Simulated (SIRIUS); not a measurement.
**TiPd: single point with PBEsol**

TiPd:

```
Pd Ti
1.0
     3.18000    0.00000    0.00000
     0.00000    3.18000    0.00000
     0.00000    0.00000    3.18000
Pd Ti
1 1
Direct
  0.00000 0.00000 0.00000
  0.50000 0.50000 0.50000
```

```yaml
Program: SIRIUS 7.12.0
Task: single point
Functional: PBEsol
Potentials_or_basis: PseudoDojo 0.4.1 PBEsol standard (scalar relativistic)
Cutoff: 1152 eV
Density_cutoff: 4606 eV
k_mesh: 8 × 8 × 8
Occupations: fermi-dirac, width 0.05 eV
Spin: no spin polarisation
```

```json
{
  "Pressure": "-6.9 GPa",
  "Band gap on the k mesh": "none (metal or under the smearing width)"
}
```

Run time: 74 s on 1 thread of Intel(R) Xeon(R) Platinum 8259CL CPU @ 2.50GHz (Skylake/Cascade Lake) (shared host), peak memory 0.29 GiB.

Caveat: this set's palladium file may shift the pressure by some GPa.
